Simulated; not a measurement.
## Cu3N: the effect of Hubbard term

The system is Cu3N.

```
CELL_PARAMETERS angstrom
3.80700 0.00000 0.00000
0.00000 3.80700 0.00000
0.00000 0.00000 3.80700
ATOMIC_POSITIONS crystal
Cu 0.00000 0.00000 0.50000
Cu 0.00000 0.50000 0.00000
Cu 0.50000 0.00000 0.00000
N 0.00000 0.00000 0.00000
```

Alike in all runs:

```yaml
Program: an electronic-structure code
Task: density of states
Functional: PBEsol
Potentials_or_basis: all-electron LAPW, scalar-relativistic
Cutoff: 410 eV (chosen from the basis error)
Basis_error_allowed: 0.002 eV/atom
k_mesh: 7 × 7 × 7
Occupations: fermi-dirac, width 0.05 eV
Spin: no spin polarisation
```

| Hubbard term | gap on the mesh (eV) | pressure (GPa) |
| --- | --- | --- |
| none | 0.93 | -4.2 |
| Cu d U = 2 eV | 1.21 | -3.1 |
| Cu d U = 4 eV | 1.49 | -1.8 |
| Cu d U = 6 eV | 1.66 | -0.5 |
| Cu d U = 8 eV | ? | ? |

Question: What does the run with Hubbard term Cu d U = 8 eV give?

Answer: gap on the mesh 1.76 eV; pressure 1.0 GPa.

Worked out: A parabola through the other rows of the gap on the mesh, of slope 0.0547 eV per eV there, extrapolates to 1.80 eV, against the run's 1.76. A straight line through the other rows of the pressure, of slope 0.62 GPa per eV, extrapolates to 0.7 GPa, against the run's 1.0.

Caveats: an odd mesh through Γ misses points on the zone boundary, where band edges often lie; the density of states is complete only up to the lowest level of the last band computed; U is the effective U less J, on atomic orbitals that reach past the spheres (some runs).

A gap of «none» marks a metal or a gap under the smearing width.

Timing: 5 timed runs behind this (inputs of 4 atoms) took 12 to 15 s of wall time each (median 15 s), on 2 threads of Arm Neoverse V2. Launch command: `dft run input.yaml --threads 2 --pin off --max-ram 8192MiB --backend cpu --events-out ev --progress --plain --runs-dir out`. The hosts were shared with other jobs. The program was a development build.
